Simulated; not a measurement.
**ScS: strain energy, fitted**

ScS, Fm-3m, a = 5.218 Å. The structure is a COD entry; whether it is the stable form wasn't checked. The program: PBE, PAW, 420 eV, Γ-centred 12×12×8 mesh on 4 atoms, Gaussian smearing 0.10 eV; no spin polarisation. Series: equal strain along all axes, cell held, atoms fixed by symmetry; x is the strain in per cent. y is the free energy over the unstrained cell, V0 = 17.758 Å³/atom.

| x (%) | y (meV/atom) |
| --- | --- |
| -4.5 | ? |
| -3.0 | 48.99 |
| -1.5 | 11.55 |
| 0.0 | 0.00 |
| 1.5 | 10.80 |
| 3.0 | 40.85 |
| 4.5 | 87.38 |

Task: Fit y = c2 x² + c3 x³ to the other rows, turn c2 into a modulus, and predict the missing energy.

Result: Least squares on the rows shown. y = 4.9899 x² − 0.15000 x³. In eV per unit strain² c2 is 49.90; the stiffness is B for this strain (E = 9/2 B V0 ε², shape held): 2 × 49.90 × 160.2 / (9 × 17.758) = 100 GPa. At x = -4.5 the fit asked for gives 114.71 meV/atom. The run gave 116.28 meV/atom, so the fit is 1.57 meV/atom too low, 1.4 % of the span of the series, against an rms of 0.09 meV/atom on the fitted rows. The row lies outside the fitted range. With a term in x⁴ added, a fit to the same known rows predicts 114.82 meV/atom, no real gain.

Cost: 7 of the runs behind this (PBE single point; inputs of 4 atoms) took 5.8 to 7.8 s of wall time each (median 6.7 s), on one thread (processor not recorded). The program was a development build.
